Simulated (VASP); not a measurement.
# SiRu (Pm-3m) in VASP: notebook

The runs below take SiRu through single point, with PBE.

All numbers are computed with VASP 6.6.1; they aren't measurements. Logs are shortened: lines on timing, memory, paths and dates and some standing lists are left out, and cuts for length are marked.

**1. The crystal as given**

Symmetry: Pm-3m, No. 221, cubic system. The conventional cell has a = 2.916 Å, b = 2.916 Å, c = 2.916 Å, α = 90.00°, β = 90.00°, γ = 90.00°. Around Ru (site symmetry m-3m) lie 8 Si at 2.53 Å. Si (site symmetry m-3m) is surrounded by 8 Ru at 2.53 Å.

The cell comes from a database or a generator and needn't be the stable form of this composition.

**2. Single point, PBE**

Contents of INCAR:

```
PREC     = Accurate       # precision mode
ENCUT    = 400            # plane-wave cutoff, eV
EDIFF    = 1E-7           # SCF threshold, eV
ISMEAR   = 1              # smearing method
SIGMA    = 0.15           # smearing width, eV
LREAL    = False          # projectors in reciprocal space
LASPH    = True           # aspherical terms in the spheres
NELM     = 100            # most SCF steps
ALGO     = Normal         # electronic algorithm
ISIF     = 2              # what is computed and relaxed
LWAVE    = False          # write WAVECAR
LCHARG   = False          # write CHGCAR
GGA      = PE             # functional
NBANDS   = 16             # bands
ADDGRID  = False
```

Contents of KPOINTS:

```
regular mesh
0
Gamma
  16 16 16
```

Contents of POSCAR:

```
SiRu
1.0
    2.9161240700      0.0000000000      0.0000000000
    0.0000000000      2.9161240700      0.0000000000
    0.0000000000      0.0000000000      2.9161240700
Ru Si
1 1
Direct
    0.0000000000      0.0000000000      0.0000000000
    0.5000000000      0.5000000000      0.5000000000
```

Potentials or basis: VASP PAW PBE potentials, release 64 (Ru_pv, Si).

The run is started by

```sh
> cat potpaw_PBE.64/Ru_pv/POTCAR potpaw_PBE.64/Si/POTCAR > POTCAR
> mpirun -np 1 vasp_std > vasp.out
```

OUTCAR:

```text
PREC = Accurate
   ENCUT = 400
   EDIFF = 1E-7
   ISMEAR = 1
   LREAL = False
   LASPH = True
   NELM = 100
   ISIF = 2
   GGA = PE

 Found    165 irreducible k-points:

 Following reciprocal coordinates:
            Coordinates               Weight
  0.000000  0.000000  0.000000      1.000000
  0.062500  0.000000  0.000000      6.000000
  0.125000  0.000000  0.000000      6.000000
  0.187500  0.000000  0.000000      6.000000
  0.250000  0.000000  0.000000      6.000000
  0.312500  0.000000  0.000000      6.000000
   k-points           NKPTS =    165   k-points in BZ     NKDIM =    165   number of bands    NBANDS=     16
   number of dos      NEDOS =    301   number of ions     NIONS =      2
   total plane-waves  NPLWV =   8000
   dimension x,y,z NGX =    20 NGY =   20 NGZ =   20
   dimension x,y,z NGXF=    40 NGYF=   40 NGZF=   40
   ions per type =               1   1
   NGX,Y,Z   is equivalent  to a cutoff of  11.40, 11.40, 11.40 a.u.
   NGXF,Y,Z  is equivalent  to a cutoff of  22.80, 22.80, 22.80 a.u.
 SYSTEM =  unknown system
   PREC   = accura    normal or accurate (medium, high low for compatibility)
   ISTART =      0    job   : 0-new  1-cont  2-samecut
   ICHARG =      2    charge: 1-file 2-atom 10-const
   ISPIN  =      1    spin polarized calculation?
   LNONCOLLINEAR =      F non collinear calculations
   LSORBIT =      F    spin-orbit coupling
   LASPH  =      T    aspherical Exc in radial PAW
   ENCUT  =  400.0 eV  29.40 Ry    5.42 a.u.   4.76  4.76  4.76*2*pi/ulx,y,z
   NELM   =    100;   NELMIN=  2; NELMDL= -5     # of ELM steps
   EDIFF  = 0.1E-06   stopping-criterion for ELM
   LREAL  =      F    real-space projection
   EDIFFG = 0.1E-05   stopping-criterion for IOM
   NSW    =      0    number of steps for IOM
   IBRION =     -1    ionic relax: 0-MD 1-quasi-New 2-CG
   NFREE  =      0    steps in history (QN), initial steepest desc. (CG)
   ISIF   =      2    stress and relaxation
   ISYM   =      2    0-nonsym 1-usesym 2-fastsym
   POTIM  = 0.5000    time-step for ionic-motion
   TEBEG  =    0.0;   TEEND  =   0.0 temperature during run
   PSTRESS=    0.0 pullay stress
   NELECT =      18.0000    total number of electrons
   NUPDOWN=      -1.0000    fix difference up-down
   EMIN   =  10.00;   EMAX   =-10.00  energy-range for DOS
   EFERMI =   0.00;   METHOD = LEGACY
   ISMEAR =     1;   SIGMA  =   0.15  broadening in eV -4-tet -1-fermi 0-gaus
   EFERMI_NEDOS =   21; number of points for ismear=-14 and -15
   IALGO  =     38    algorithm
   IMIX   =      4    mixing-type and parameters
     AMIX     =   0.40;   BMIX     =  1.00
     AMIX_MAG =   1.60;   BMIX_MAG =  1.00
  volume/ion in A,a.u.               =      12.40        83.67
  Fermi-wavevector in a.u.,A,eV,Ry     =   1.471272  2.780301 29.451737  2.164642
  Thomas-Fermi vector in A             =   2.586428
   LORBIT       =      0    0 simple, 1 ext, 2 COOP (PROOUT), +10 PAW based schemes
   GGA     = PE    functional components
   LHFCALC =     F    Hartree Fock is set to
   AEXX    =    0.0000 exact exchange contribution
   IVDW    =     0    specifies the selected vdW correction
   LEPSILON=     F    determine dielectric tensor
   LRPA    =     F    only Hartree local field effects (RPA)
 non-spin polarized calculation
 Methfessel and Paxton  Order N= 1 SIGMA  =   0.15
  energy-cutoff  :      400.00
  volume of cell :       24.80
 maximum number of plane-waves:       468
 NGX is ok and might be reduce to    20
   NGX =  9   NGY =  9   NGZ =  9

 number of electron      18.0000012 magnetization

 Free energy of the ion-electron system (eV)
  ---------------------------------------------------
  ext. energy  EPLUGINS =         0.00000000
  ---------------------------------------------------
  free energy    TOTEN  =       -15.89619586 eV

  energy without entropy =      -15.89581643  energy(sigma->0) =      -15.89606939

 E-fermi :  13.5593     XC(G=0): -13.2477

 val. band max:       13.5331954513   @ k =   0.3750   0.3750   0.3125
 cond. band min:      13.5593214880   @ k =   0.4375   0.4375   0.4375
 fundamental gap:      0.0261260367
 Fermi energy:        13.5592726141

 k-point     1 :       0.0000    0.0000    0.0000
  band No.  band energies     occupation
      1     -29.4184      2.00000
      2     -29.4184      2.00000
      3     -29.4184      2.00000
      4       0.2332      2.00000
      5       8.3087      2.00000
      6       8.3087      2.00000
[... 8 lines left out ...]
     15      24.4550      0.00000
     16      25.0182      0.00000

 k-point     2 :       0.0625    0.0000    0.0000
  band No.  band energies     occupation
      1     -29.4293      2.00000
      2     -29.4174      2.00000
      3     -29.4174      2.00000
      4       0.3099      2.00000
      5       8.3168      2.00000
      6       8.3404      2.00000
[... 8 lines left out ...]
     15      24.4575      0.00000
     16      25.2725      0.00000

 k-point     3 :       0.1250    0.0000    0.0000
  band No.  band energies     occupation
      1     -29.4598      2.00000
      2     -29.4145      2.00000
      3     -29.4145      2.00000
      4       0.5376      2.00000
      5       8.3104      2.00000
      6       8.4327      2.00000
[... 8 lines left out ...]
     15      24.4610      0.00000
     16      26.1367      0.00000

 k-point     4 :       0.1875    0.0000    0.0000
  band No.  band energies     occupation
      1     -29.5060      2.00000
      2     -29.4103      2.00000
      3     -29.4103      2.00000
      4       0.9092      2.00000
      5       8.2000      2.00000
      6       8.5768      2.00000
[... 8 lines left out ...]
     15      24.4629      0.00000
     16      27.5707      0.00000

 k-point     5 :       0.2500    0.0000    0.0000
  band No.  band energies     occupation
      1     -29.5595      2.00000
      2     -29.4054      2.00000
      3     -29.4054      2.00000
      4       1.4131      2.00000
      5       7.8710      2.00000
      6       8.7571      2.00000
[... 8 lines left out ...]
     15      24.4641      0.00000
     16      27.6148      0.00000

 k-point     6 :       0.3125    0.0000    0.0000
  band No.  band energies     occupation
      1     -29.6132      2.00000
      2     -29.4006      2.00000
      3     -29.4006      2.00000
      4       2.0340      2.00000
      5       7.2777      2.00000
      6       8.9504      2.00000
[... 8 lines left out ...]
     15      24.4642      0.00000
     16      26.2824      0.00000

 [... further k-points ...]
[... 5 lines left out ...]
  --------------------------------------------------------------------------------------
  -------------------------------------------------------------------------------------
  Total        0.7819083      0.7819083      0.7819083      0.0000000      0.0000000     -0.0000000
  in kB       50.5182616     50.5182616     50.5182616      0.0000000      0.0000000     -0.0000000
  external PRESSURE =      50.5182616 kB  Pullay stress =       0.0000000 kB

 VOLUME and BASIS-vectors are now :
 -----------------------------------------------------------------------------
  energy-cutoff  :      400.00
  volume of cell :       24.80
      direct lattice vectors                 reciprocal lattice vectors
     2.916124070  0.000000000  0.000000000     0.342920938  0.000000000  0.000000000
     0.000000000  2.916124070  0.000000000     0.000000000  0.342920938  0.000000000
     0.000000000  0.000000000  2.916124070     0.000000000  0.000000000  0.342920938

 POSITION                                       TOTAL-FORCE (eV/Angst)
 -----------------------------------------------------------------------------------
      0.00000      0.00000      0.00000         0.000000      0.000000      0.000000
      1.45806      1.45806      1.45806         0.000000      0.000000      0.000000
 -----------------------------------------------------------------------------------
    total drift:                                0.000000      0.000000      0.000000

  FREE ENERGIE OF THE ION-ELECTRON SYSTEM (eV)
  ---------------------------------------------------
  free  energy   TOTEN  =       -15.8961958636 eV

  energy  without entropy=      -15.8958164323  energy(sigma->0) =      -15.89606939
```

Run time: 16 s. Hardware: 1 thread of Intel Xeon 6975P-C (Granite Rapids), shared host; peak memory 0.15 GiB.

These settings aren't checked as converged: the numbers below hold their error.

Results:

| Item | Value |
| --- | --- |
| Free energy | -15.8962 eV |
| Pressure | 5.1 GPa |
| Band gap on the k mesh | none (metal or under the smearing width) |

**3. Single point, PBE**

Changes to INCAR since step 2:

```diff
@@ -4,3 +4,3 @@
 ISMEAR   = 1              # smearing method
-SIGMA    = 0.15           # smearing width, eV
+SIGMA    = 0.4            # smearing width, eV
 LREAL    = False          # projectors in reciprocal space
```

KPOINTS is that of step 2.

POSCAR is that of step 2.

Potentials or basis: VASP PAW PBE potentials, release 64 (Ru_pv, Si).

The run is started by

```sh
> cat potpaw_PBE.64/Ru_pv/POTCAR potpaw_PBE.64/Si/POTCAR > POTCAR
> mpirun -np 1 vasp_std > vasp.out
```

OUTCAR:

```text
PREC = Accurate
   ENCUT = 400
   EDIFF = 1E-7
   ISMEAR = 1
   LREAL = False
   LASPH = True
   NELM = 100
   ISIF = 2
   GGA = PE

 Found    165 irreducible k-points:

 Following reciprocal coordinates:
            Coordinates               Weight
  0.000000  0.000000  0.000000      1.000000
  0.062500  0.000000  0.000000      6.000000
  0.125000  0.000000  0.000000      6.000000
  0.187500  0.000000  0.000000      6.000000
  0.250000  0.000000  0.000000      6.000000
  0.312500  0.000000  0.000000      6.000000
[... 175 lines left out ...]
      4       2.0346      2.00000
      5       7.2770      2.00000
      6       8.9471      2.00000
[... 8 lines left out ...]
     15      24.4542      0.00000
     16      26.2826      0.00000

 [... further k-points ...]
[... 5 lines left out ...]
  --------------------------------------------------------------------------------------
  -------------------------------------------------------------------------------------
  Total        0.7721089      0.7721089      0.7721089      0.0000000     -0.0000000      0.0000000
  in kB       49.8851354     49.8851354     49.8851354      0.0000000     -0.0000000      0.0000000
  external PRESSURE =      49.8851354 kB  Pullay stress =       0.0000000 kB

 VOLUME and BASIS-vectors are now :
 -----------------------------------------------------------------------------
  energy-cutoff  :      400.00
  volume of cell :       24.80
      direct lattice vectors                 reciprocal lattice vectors
     2.916124070  0.000000000  0.000000000     0.342920938  0.000000000  0.000000000
     0.000000000  2.916124070  0.000000000     0.000000000  0.342920938  0.000000000
     0.000000000  0.000000000  2.916124070     0.000000000  0.000000000  0.342920938

 POSITION                                       TOTAL-FORCE (eV/Angst)
 -----------------------------------------------------------------------------------
      0.00000      0.00000      0.00000         0.000000      0.000000      0.000000
      1.45806      1.45806      1.45806         0.000000      0.000000      0.000000
 -----------------------------------------------------------------------------------
    total drift:                                0.000000      0.000000      0.000000

  FREE ENERGIE OF THE ION-ELECTRON SYSTEM (eV)
  ---------------------------------------------------
  free  energy   TOTEN  =       -15.8965406122 eV

  energy  without entropy=      -15.9015272008  energy(sigma->0) =      -15.89820281
```

OSZICAR:

```text
N       E                     dE             d eps       ncg     rms          rms(c)
DAV:   1     0.103268096473E+03    0.10327E+03   -0.87086E+03  5312   0.908E+02
DAV:   2    -0.149797764334E+02   -0.11825E+03   -0.11432E+03  6216   0.275E+02
DAV:   3    -0.166071516641E+02   -0.16274E+01   -0.16239E+01  6448   0.341E+01
DAV:   4    -0.166148459868E+02   -0.76943E-02   -0.76921E-02  6792   0.254E+00
DAV:   5    -0.166149298448E+02   -0.83858E-04   -0.83851E-04  6480   0.218E-01    0.169E+01
DAV:   6    -0.160169332861E+02    0.59800E+00   -0.28904E+00  5800   0.178E+01    0.410E+00
DAV:   7    -0.159148139218E+02    0.10212E+00   -0.31039E-01  5744   0.590E+00    0.384E+00
DAV:   8    -0.158965581992E+02    0.18256E-01   -0.44130E-02  5912   0.169E+00    0.349E-01
DAV:   9    -0.158965439593E+02    0.14240E-04   -0.52000E-04  6672   0.173E-01    0.258E-01
DAV:  10    -0.158965516088E+02   -0.76495E-05   -0.17104E-04  5728   0.141E-01    0.322E-02
DAV:  11    -0.158965415325E+02    0.10076E-04   -0.14068E-05  6056   0.412E-02    0.956E-03
DAV:  12    -0.158965408287E+02    0.70382E-06   -0.20410E-07  6504   0.386E-03    0.263E-03
DAV:  13    -0.158965406303E+02    0.19834E-06   -0.15017E-08  3680   0.922E-04    0.472E-04
DAV:  14    -0.158965406122E+02    0.18148E-07   -0.15691E-09  3232   0.382E-04
   1 F= -.15896541E+02 E0= -.15898203E+02  d E =0.498659E-02
```

stdout:

```text
POSCAR found type information on POSCAR RuSi
 POSCAR found :  2 types and       2 ions
 scaLAPACK will be used
 LDA part: xc-table for (Slater+PW92), standard interpolation
 POSCAR, INCAR and KPOINTS ok, starting setup
 FFT: planning ... GRIDC
 FFT: planning ... GRID_SOFT
 FFT: planning ... GRID
 WAVECAR not read
 entering main loop
```

It took 23 s on 1 thread of Intel Xeon 6975P-C (Granite Rapids), shared host; peak memory 0.15 GiB.

The run converged, but some of its settings lie outside the range that counts as converged, so its numbers aren't taken as properties of the crystal.

What came out:

```
Free energy            : -15.8965 eV
Pressure               : 5.0 GPa
Band gap on the k mesh : none (metal or under the smearing width)
```

**4. The reference run**

An earlier run on the cell as given: functional PBE; potentials or basis VASP PAW PBE potentials, release 64 (Ru_pv, Si); cutoff 520 eV; k mesh 9 × 9 × 9; occupations fermi-dirac, width 0.05 eV; no spin polarisation.

- Pressure: 5.7 GPa
- Band gap on the k mesh: none (metal or under the smearing width)
